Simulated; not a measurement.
# YCuTe2: the cost of one run

Program: an electronic-structure code. Level of theory: reference: DFT, PBE, plane waves, PAW. These are calculated values, not measurements.

**1. The starting structure**

Symmetry: P3m1, No. 156, trigonal system. The conventional cell has a = 4.348 Å, b = 4.348 Å, c = 6.895 Å, α = 90.00°, β = 90.00°, γ = 120.00°. Around Y (site symmetry 3m) lie 6 Te at 3.03 to 3.15 Å. Cu (site symmetry 3m) has 4 Te at 2.60 to 2.61 Å in its first shell of neighbours. Around Te (site symmetry 3m) lie 1 Cu at 2.61 Å and 3 Y at 3.03 Å. Te (site symmetry 3m) has 3 Cu at 2.60 Å and 3 Y at 3.15 Å in its first shell of neighbours.

Structure file:

```
Y Cu Te
1.0
     4.34751    0.00000    0.00000
    -2.17375    3.76505    0.00000
     0.00000    0.00000    6.89519
Y Cu Te
1 1 2
Direct
  0.00000 0.00000 0.99009
  0.33333 0.66667 0.36518
  0.33333 0.66667 0.74435
  0.66667 0.33333 0.26639
```

**2. Baseline**

Input file input.yaml:

```yaml
crystal:
  lattice:
    - [4.3475071762, 0.0, 0.0]
    - [-2.1737535881, 3.7650516577, 0.0]
    - [0.0, 0.0, 6.895189363]
  atoms:
    - { symbol: "Y", position: [0.0, 0.0, 0.9900881415] }
    - { symbol: Cu, position: [0.3333333333, 0.6666666667, 0.3651798565] }
    - { symbol: Te, position: [0.3333333333, 0.6666666667, 0.7443467902] }
    - { symbol: Te, position: [0.6666666667, 0.3333333333, 0.2663852118] }
kpoints:
  mp_grid: { grid: [6, 6, 4] }
hamiltonian:
  xc: pbe
scf:
  occupations: { method: fixed }
  n_extra_bands: 5
output:
  forces: true
  stress: true
  eigenvalues: true
```

Run with:

```console
> dft run input.yaml --threads 4 --pin off --max-ram 4608MiB --backend cpu --events-out ev --progress --plain --runs-dir out
```

What time and memory should one allow on 4 threads of Intel Xeon at 2.50GHz (Skylake/Cascade Lake), shared host?

About 6 s, with a peak of 0.47 GiB.
